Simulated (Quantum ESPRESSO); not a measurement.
**TaW under changes of volume**

One of the cells (16.837 Å³/atom); the others are scaled copies at fixed shape and fractional positions:

```
W Ta
1.0
     1.61413   -2.30703    0.00000
     1.61413    2.30703    0.00000
     0.00000    0.00000    4.52140
W Ta
1 1
Direct
  0.50000 0.50000 0.50000
  0.00000 0.00000 0.00000
```

The cell comes from a database or a generator and needn't be the stable form of this composition.

| Property | Result |
| --- | --- |
| Program | Quantum ESPRESSO 7.5 |
| Functional | LDA |
| Potentials or basis | GBRV 1.5 LDA |
| Cutoff | 762 eV |
| Density cutoff | 6095 eV |
| k mesh | 10 × 10 × 6 |
| Occupations | fermi-dirac, width 0.05 eV |
| Spin | no spin polarisation |

| volume (Å³/atom) | energy over the lowest point (meV/atom) | pressure (GPa) |
| --- | --- | --- |
| 15.827 | 6.93 | 6.3 |
| 16.163 | 0.00 | 0.2 |
| 16.500 | 5.22 | -5.3 |
| 16.837 | 21.48 | -10.2 |
| 17.174 | 47.68 | -14.7 |
| 17.510 | 82.75 | -18.7 |
| 17.847 | ? | ? |

**Question.** What does the run at 17.847 Å³/atom give?

**Answer.** Energy over the lowest point 125.78 meV/atom; pressure -22.3 GPa.

Worked out: A Birch-Murnaghan fit of order 3 (a polynomial in V^(-2/3)) to the other rows has its minimum at 16.18 Å³/atom with B0 = V·E''(V) = 277 GPa and B' = 3.9 at fixed shape and positions, which overstates the stiffness. It gives 126.03 meV/atom at 17.847 Å³/atom, against the run's 125.78, and -dE/dV = -22.4 GPa, against -22.3.

Energies are extrapolated to zero smearing.

Run times: 7 timed runs behind this (LDA single point; inputs of 2 atoms) took 65 to 75 s of wall time each (median 70 s), on 2 MPI ranks of Intel Xeon at 2.5 GHz (Skylake/Cascade Lake). Launch command: `OMP_NUM_THREADS=1 mpirun -n 2 pw.x -nk 2 -in pw.in > pw.out`. The hosts were shared with other jobs, which can slow a run.
